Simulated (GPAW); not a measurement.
# AlSn12Cl3 in GPAW: the effect of molecule lifted by (A)

The system is AlSn12Cl3, a slab with vacuum.

```
CELL_PARAMETERS angstrom
9.17994 0.00000 0.00000
0.00000 6.49120 0.00000
0.00000 0.00000 22.58997
ATOMIC_POSITIONS crystal
Sn 0.25000 0.00000 0.32935
Sn 0.75000 0.00000 0.32935
Sn 0.50000 0.25000 0.32935
Sn 0.00000 0.25000 0.32935
Sn 0.50000 0.50000 0.43094
Sn 0.00000 0.50000 0.43094
Sn 0.75000 0.75000 0.43094
Sn 0.25000 0.75000 0.43094
Sn 0.75000 0.00000 0.53254
Sn 0.25000 0.00000 0.53254
Sn 0.00000 0.25000 0.53254
Sn 0.50000 0.25000 0.53254
Al 0.75000 0.25000 0.67065
Cl 0.71693 0.56544 0.67065
Cl 0.95970 0.13278 0.67065
Cl 0.57337 0.05177 0.67065
```

The cell isn't the ideal one: AlCl3 (flat) over a bridge site of the (1 1 0) slab of Sn, cut from the database cell, not relaxed.

Alike in all runs:

| Quantity | Value |
| --- | --- |
| Program | GPAW 26.7.0 |
| Task | single point |
| Functional | PBEsol |
| Dispersion | D4 |
| Potentials or basis | PAW data sets generated in the run's folder for this functional |
| Cutoff | 450 eV |
| Basis | pw |
| k mesh | 3 × 4 × 1 |
| Occupations | fermi-dirac, width 0.05 eV |
| Spin | no spin polarisation |

Q: One run gave: largest force 0.75 eV/Å; work function 4.15 eV. Which molecule lifted by (A) did it use?
A. 0.5
B. 0
C. 2.5
D. 1
E. -0.4

A: B.

```tsv
molecule lifted by (A)	largest force (eV/Å)	work function (eV)
0	0.75	4.15
2.5	0.16	4.37
0.5	0.41	4.35
-0.4	1.66	3.89
1	0.23	4.42
```

Time and hardware: 5 timed runs behind this (PBEsol+D4 single point; inputs of 16 atoms) took 18 to 23 min of wall time each (median 21 min), on one thread of Intel Xeon Platinum 8259CL (Skylake/Cascade Lake). The hosts were shared with other jobs.
